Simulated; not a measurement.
# SrAs2Pd2: further runs on the relaxed cell

The task here is to estimate one member of a computed series from the others.

Method: DFT PBE, scalar-relativistic, plane waves, PAW.

1 further run of the same task is left out (set aside as unsound or not needed).

## Starting point

Symmetry: I4/mmm, No. 139, tetragonal system. The conventional cell has a = 4.434 Å, b = 4.434 Å, c = 10.370 Å, α = 90.00°, β = 90.00°, γ = 90.00°. Sr (site symmetry 4/mmm) has 10 As at 3.39 to 3.89 Å and 8 Pd at 3.41 Å as nearest neighbours. Around As (site symmetry 4mm) lie 4 Pd at 2.57 Å and 1 As at 2.59 Å and 4 Sr at 3.39 Å. Around Pd (site symmetry -4m2) lie 4 As at 2.57 Å.

Coordinates:

```cif
data_structure
_symmetry_space_group_name_H-M 'P 1'
_symmetry_Int_Tables_number 1
_cell_length_a 6.0592
_cell_length_b 6.0592
_cell_length_c 6.0592
_cell_angle_alpha 137.072
_cell_angle_beta 137.072
_cell_angle_gamma 62.327
_cell_volume 101.95
loop_
_atom_site_label
_atom_site_type_symbol
_atom_site_fract_x
_atom_site_fract_y
_atom_site_fract_z
_atom_site_occupancy
Sr1 Sr 0.00000 0.00000 0.00000 1
As1 As 0.62468 0.62468 0.00000 1
As2 As 0.37532 0.37532 0.00000 1
Pd1 Pd 0.75000 0.25000 0.50000 1
Pd2 Pd 0.25000 0.75000 0.50000 1
```

It goes back to an entry of the Materials Project.

This cell was relaxed beforehand with the same method: volume 20.39 Å³/atom, gap on the mesh none (metal).

The first run:

File input.yaml:

```yaml
crystal:
  lattice:
    - [-2.2171723924, 2.2171723924, 5.1848525658]
    - [2.2171723924, -2.2171723924, 5.1848525658]
    - [2.2171723924, 2.2171723924, -5.1848525658]
  atoms:
    - { symbol: Sr, position: [0.0, 0.0, 0.0] }
    - { symbol: As, position: [0.6246814068, 0.6246814068, 0.0] }
    - { symbol: As, position: [0.3753185932, 0.3753185932, 0.0] }
    - { symbol: Pd, position: [0.75, 0.25, 0.5] }
    - { symbol: Pd, position: [0.25, 0.75, 0.5] }
basis:
  ecutwfc: 420
kpoints:
  mp_grid: { grid: [12, 12, 12] }
hamiltonian:
  xc: pbesol
scf:
  occupations: { method: gaussian, width: 0.1 }
output:
  forces: true
  stress: true
  eigenvalues: true
relax:
  adjacent_minimum: "off"
  f_tol: 0.005
  max_steps: 50
  cell: { stress_tol: 0.05 }
```

Command:

```console
dft run input.yaml --threads 2 --pin off --max-ram 5120MiB --backend cpu --events-out ev --progress --plain --runs-dir out
```

Among the steps run: The cell under PBEsol; Relaxing with PBE+D3(BJ); The cell under LDA.

One table of the session follows, with a row left open; its other results are not shown here.

It belongs to the step «One structure, several functionals». 

| functional | a (Å) | b (Å) | c (Å) | volume (Å³/atom) |
| --- | --- | --- | --- | --- |
| PBE | 6.059 | 6.059 | 6.059 | 20.39 |
| PBEsol | 5.967 | 5.967 | 5.967 | 19.37 |
| PBE+D3(BJ) | ? | ? | ? | ? |
| LDA | 5.911 | 5.911 | 5.911 | 18.82 |

**Question.** Estimate the row for PBE+D3(BJ).

The run gave: a (Å): 5.979; b (Å): 5.979; c (Å): 5.979; volume (Å³/atom): 19.45. In the column «a (Å)» it lies between PBEsol (5.967) and PBE (6.059).

Wall time of the runs with 5 atoms in the input, where recorded: PBE cell relaxation, 1.8 min; PBE+D3(BJ) cell relaxation, 2.1 min; PBEsol cell relaxation, 2.2 min; LDA cell relaxation, 2.2 min. They ran on 2 threads of Arm Neoverse V1. This isn't a like-for-like benchmark. The hosts were shared with other jobs. The program was a development build.
